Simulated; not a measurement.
## Cu on a Zn site in ZnS, calculated

All numbers are calculated (PBE, collinear spin where a state has unpaired electrons to hold, no spin-orbit coupling; PAW set soft_2, 420 eV, k-mesh 2×2×2 shifted by half a step), not measured.

The relaxed host crystal (Kohn–Sham gap 2.02 eV over the whole zone):

```
CELL_PARAMETERS angstrom
0.00000 2.72118 2.72118
2.72118 0.00000 2.72118
2.72118 2.72118 0.00000
ATOMIC_POSITIONS crystal
Zn 0.00000 0.00000 0.00000
S 0.25000 0.25000 0.25000
```

Supercell of 32 atoms, rows of the matrix [[-1,-1,3],[-1,-1,-1],[3,-1,-1]] times the cell vectors; Cu on a Zn site at (0.000, 0.000, 0.000) in fractions of the cell above. Atoms are relaxed at the host's cell; charged cells sit in a uniform background.

How does the lattice relax around the defect, and where do the electrons go?

Distances from the Cu atom (Å), by shell of the perfect crystal:

| shell | perfect crystal | charge 0 | charge -1 |
| --- | --- | --- | --- |
| 4 S | 2.36 | 2.32 | 2.32 |

| charge | moment of the cell (μB) | moment on Cu (μB) | gap of the cell on the mesh (eV) | carriers |
| --- | --- | --- | --- | --- |
| 0 | 1.00 | 0.33 | 0.00 | in a band of the host or near its edge |
| -1 | 0.00 | 0.00 | 2.55 | none in the bands |

On this mesh the host's own supercell has a gap of 3.59 eV.

At charge 0 a carrier lies in a band of the host or at its edge (levels aligned by the semicore states), so it isn't shown to be bound to the defect (semilocal functionals spread carriers too far and can miss a bound one), and no level is taken from that state.

Where are the charge-transition levels, and which charge is stable?

No transition between neighbouring charges can be given. Lowest charge for a Fermi level at mid gap: -1, at the conduction band bottom: -1 (among the charges 0, -1). With the Fermi level at the valence band top the state -1 costs 2.47 eV, and 1.46 eV with the Fermi level at mid gap, which lies 1.01 eV above the valence band top; atoms are taken from and to the elements' standard states.

No formation energy is given for the neutral state, since the neutral cell holds a carrier in a band.

Caveats: semilocal functionals make gaps too small, which shifts levels too; small supercell, so energies and levels can be off by tenths of an eV; the atoms kept the symmetry of the start, so a distorted state could lie lower; the program doubts the potential alignment, as is usual in cells this small.

Replacing Zn with Cu removes one valence electron, so the neutral centre is formally Cu(II), d⁹, and the negative one Cu(I), d¹⁰. Only 0.33 of the 1.00 μB cell moment sits on Cu, which points to a hole shared largely with sulfur through antibonding Cu 3d–S 3p states of t2 character. This covalency probably explains why the Cu–S distance is 2.32 Å in both charge states: filling the hole changes the charge on Cu only modestly.

In the negative cell the gap shrinks from the host's 3.59 to 2.55 eV, which suggests that filled Cu–S antibonding states lie above the sulfur valence band. That would fit copper's well-known role as a deep acceptor in ZnS, whereas the neutral cell shows no clearly bound hole, probably because the functional favours delocalisation. The vanishing neutral gap doesn't settle the matter, since a partly filled, degenerate t2 level would also give one, even with a localised hole.

Time and hardware: 6 of the runs behind this took 0.82 to 62 s of wall time each (median 7 s), on 8 threads of Arm Neoverse V1. Of these: PBE cell relaxation (2 atoms), 1.6 s; PBE phonon run, 6.5 s; PBE single point (32 atoms), 7.6 s; PBE relaxation (2 runs, 32 atoms), 27 to 62 s each. Launch command: `dft run input.yaml --threads 8 --pin off --max-ram 16384MiB --backend cpu --events-out ev --progress --plain --runs-dir out`. Each time covers all that its run computed. The machines were shared with other jobs. The program was a development build.
